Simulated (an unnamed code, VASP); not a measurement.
# Two plane-wave programs on ScHO2

```
Sc H O
1.0
     1.56922    0.90599    4.67002
    -1.56922    0.90599    4.67002
     0.00000   -1.81198    4.67002
Sc H O
1 1 2
Direct
  0.00000 0.00000 0.00000
  0.50000 0.50000 0.50000
  0.60531 0.60531 0.60531
  0.39469 0.39469 0.39469
```

Alike in both runs: task single point; functional PBEsol; k mesh 9 × 9 × 9; occupations gaussian, width 0.02 eV; no spin polarisation.

|  | VASP | unnamed code |
| --- | --- | --- |
| version | VASP 6.6.1 | unnamed code |
| potentials or method | VASP PAW PBE potentials, release 64 (Sc_sv, H, O) | scalar-relativistic, plane waves, PAW |
| plane-wave cutoff (eV) | 520 | 420 |
| valence electrons in the cell | 24 | 24 |

|  | VASP | unnamed code | unnamed code less VASP |
| --- | --- | --- | --- |
| gap on the k mesh at the Fermi level (eV) | 4.56 | 4.58 | +0.020 |
| least direct gap on the mesh (eV) | 4.70 | 4.72 | +0.020 |
| pressure (GPa) | 15.4 | 14.2 | -1.27 |
| largest component of the traceless stress (GPa) | 25.18 | 24.58 | -0.595 |
| rms of the force components (eV/Å) | 2.304 | 2.256 | -0.0481 |

Atom by atom the forces differ by 0.048 eV/Å (rms over components).

Caveats: so large a pressure means that the cell lies far from this level's equilibrium, or that cutoff or potentials fall short (VASP); the potentials were made for another functional, which shifts forces and pressure (VASP); an odd mesh through Γ misses points on the zone boundary, where band edges often lie.

Time and hardware:

- unnamed code: 6.8 s of wall time on 1 thread (processor not recorded), started by `dft run input.yaml --threads 1 --pin off --max-ram 1331MiB --backend cpu --events-out ev --progress --plain --runs-dir out`.

Each time is that of a single run on a host shared with other jobs, which can slow it. A run may also have computed things that aren't shown. The unnamed code was a development build.
